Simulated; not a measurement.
C: do energies and stresses tell the same story?

Computed with DFT LDA, scalar-relativistic, plane waves, PAW.

Cutoff 420 eV; k points 12×12×10 on the computed 10-atom cell (Γ-centred); Gaussian smearing, width 0.10 eV; no spin polarisation.

Relaxed cell: P6/mmm, a = 4.775 Å, b = 4.775 Å, c = 4.132 Å, α = 90.00°, β = 90.00°, γ = 120.00°, 10 atoms in the primitive cell. This form isn't the element's structure at ambient conditions.

Energies at zero smearing and pressures from the stress tensor, at volumes with shape and atoms relaxed:
| V (Å³/atom) | E − E(first) (meV/atom) | P (GPa) |
| --- | --- | --- |
| 7.180 | 0.00 | 41.62 |
| 7.425 | -53.67 | 28.90 |
| 7.669 | -89.21 | 17.86 |
| 7.914 | -109.04 | 8.30 |
| 8.159 | -115.27 | -0.01 |
| 8.404 | -109.66 | -7.23 |
| 8.648 | -93.77 | -13.54 |
| 8.975 | -58.71 | -20.78 |

Check P = −dE/dV between neighbouring volumes, and get the bulk modulus from the pressures alone.

With 1 eV/Å³ = 160.2 GPa:
```
middle V (Å³/atom)  −ΔE/ΔV (GPa) mean P (GPa)
             7.302        35.133        35.262
             7.547        23.259        23.380
             7.792        12.983        13.082
             8.036         4.075         4.149
             8.281        -3.671        -3.618
             8.526       -10.400       -10.383
             8.812       -17.211       -17.160
```

The two differ by 0.13 GPa at most. The mean of two end pressures misses the average over a step by about ΔV² P″/12, up to 0.15 GPa here; with that taken off 0.05 GPa remains. The stress is the derivative of the free energy, not of the energy at zero smearing, and with free energies 0.01 GPa remains. Around V = 8.159 Å³/atom, the two neighbours give B = −V ΔP/ΔV = 8.159 × 15.53 / 0.490 = 258.9 GPa, against B0 = 258.0 GPa from the Birch–Murnaghan fit of the energies.

Cost: 9 runs of about 6.9 core-minutes in all, on Intel Xeon 6975P-C (Granite Rapids) (shared hosts).